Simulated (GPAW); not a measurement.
**TaCu3Te4 in GPAW: convergence with bands over the usual count**

Input of the first run (bands over the usual count 0.72); the others differ in this setting and in those tied to it:

run.py

```python
from ase import Atoms
from ase.dft.bandgap import bandgap
from ase.io import write
from ase.units import GPa
from gpaw import GPAW, PW

atoms = Atoms(['Ta', 'Te', 'Te', 'Te', 'Te', 'Cu', 'Cu', 'Cu'],
              cell=[[5.95981266, 0.0, 0.0],
                    [0.0, 5.95981266, 0.0],
                    [0.0, 0.0, 5.95981266]],
              scaled_positions=[[0.0, 0.0, 0.0],
                                [0.74352264, 0.74352264, 0.25647736],
                                [0.74352264, 0.25647736, 0.74352264],
                                [0.25647736, 0.25647736, 0.25647736],
                                [0.25647736, 0.74352264, 0.74352264],
                                [0.0, 0.0, 0.5],
                                [0.5, 0.0, 0.0],
                                [0.0, 0.5, 0.0]],
              pbc=True)

calc = GPAW(mode=PW(600),
            xc='PBE',
            kpts={'size': (4, 4, 4), 'gamma': True},
            occupations={'name': 'fermi-dirac', 'width': 0.05},
            nbands=45,
            convergence={'density': 1e-05, 'energy': 1e-05},
            maxiter=100,
            txt='gpaw.txt')
atoms.calc = calc
energy = atoms.get_potential_energy()
forces = atoms.get_forces()
stress = atoms.get_stress()
calc.write('gs.gpw')
write('result.traj', atoms)
print(f'Energy: {energy:.6f} eV')
print('Forces (eV/A):')
print(forces.round(4))
print('Stress (GPa):', (stress / GPa).round(3))
print('Fermi level:', round(calc.get_fermi_level(), 4), 'eV')
print(f'Gap: {bandgap(calc)[0]:.4f} eV, direct: {bandgap(calc, direct=True)[0]:.4f} eV')
```

Potentials or basis: GPAW PAW data sets (gpaw-data 1.2.1), pw.

Launch:

```console
$ OMP_NUM_THREADS=1 python run.py
```

The cell comes from a database or a generator and needn't be the stable form of this composition.

Hardware: 1 thread of Arm Neoverse V2, with other jobs on the host.

```
bands over the usual count  energy less the tightest run, at zero smearing (meV/atom)  SCF cycles  CPU time (s)  peak memory (GiB)
                      0.72                                                       0.00          12            67                0.3
                       0.8                                                       0.00          12            75                0.3
                       0.9                                                       0.00          12            84               0.31
                         1                                                       0.00          12            94               0.32
                       1.3                                                       0.00          12           120               0.35
                       1.7                                                       0.00          13           170               0.38
                       2.5                                                       0.00          13           280               0.45
```

Against the tightest run, the energy stays within 1 meV/atom from 0.72 on. The tightest run that finished is the yardstick and may itself not be fully converged.

Caveat, for the tightest run too: with these Cu and Au data sets, volumes or pressures lay over 1.5 % or 2 GPa off other programs in two to four cells of ten; spin-orbit coupling is left out, which moves the levels of the heavy elements.
